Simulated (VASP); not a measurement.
# ZnCu: convergence, self-consistent run

ZnCu, P1 (no. 1), 2 atoms in the cell. PBE; PAW potentials Zn, Cu (PBE set). VASP 6.6.1. The atoms are moved at random off their ideal places.

Wanted: energy within 1 meV/atom; forces within 0.005 eV/Å; pressure within 0.1 GPa.

POSCAR:
```
ZnCu
1.0
    2.9450000000      0.0000000000      0.0000000000
    0.0000000000      2.9450000000      0.0000000000
    0.0000000000      0.0000000000      2.9450000000
Zn Cu
1 1
Direct
    0.4944670000      0.5048110000      0.5015130000
    0.0053610000     -0.0047060000      0.0011430000
```

## One numerical tag moved

| One numerical tag moved | Energy less reference (meV/atom) | Forces, largest deviation (eV/Å) | Pressure (GPa) | SCF iterations | Time (s) |
|---|---|---|---|---|---|
| default | 0.0 | 0.0000 | 3.35 | 14 | 37 |
| DEPER = 0.6 | 0.0 | 0.0000 | 3.36 | 14 | 35 |
| LMAXPAW = 0 | -0.2 | 0.0001 | 3.35 | 14 | 36 |
| LDIAG = F | 0.0 | 0.0000 | 3.32 | 16 | 48 |
| DEPER = 0.05 | 0.0 | 0.0000 | 3.36 | 13 | 43 |
| LASYNC = T | 0.0 | 0.0000 | 3.35 | 14 | 37 |
| NBLK = 64 | 0.0 | 0.0000 | 3.35 | 14 | 37 |
| EBREAK = 0.0001 | 0.0 | 0.0001 | 3.31 | 16 | 35 |
| LCORR = F | 0.0 | 0.0000 | 3.34 | 14 | 37 |

Chosen: default; no other choice that stays within half of the tolerance saves 30 % of the time.

## The input

INCAR:
```
PREC     = Accurate       # precision mode
ENCUT    = 520            # plane-wave cutoff, eV
EDIFF    = 1E-7           # SCF threshold, eV
ISMEAR   = 1              # smearing method
SIGMA    = 0.1            # smearing width, eV
LREAL    = F              # projectors in reciprocal space
LASPH    = T              # aspherical terms in the spheres
ALGO     = Normal         # electronic algorithm
NELM     = 100            # most SCF steps
ISIF     = 2              # what is computed and relaxed
LWAVE    = F              # write WAVECAR
LCHARG   = F              # write CHGCAR
```

KPOINTS:
```
k-points
0
Gamma
  8 8 8
```

Commands:
```
cat potpaw_PBE.64/Zn/POTCAR potpaw_PBE.64/Cu/POTCAR > POTCAR
mpirun -np 1 vasp_std > vasp.out
```

The chosen input took VASP 6.6.1 37 s on 1 core (AMD EPYC 9R45 (Zen 5)), a shared host.

## An input that fails: LMAXPAW = -1 without LASPH

It runs to its end, but against the unchanged starting input it is off by 27.9 meV/atom in the energy, 0.0024 eV/Å in the forces, 0.99 GPa in the pressure.

Changes against the starting input:
```
- LASPH = True
+ LASPH = False
+ LMAXPAW = -1
```
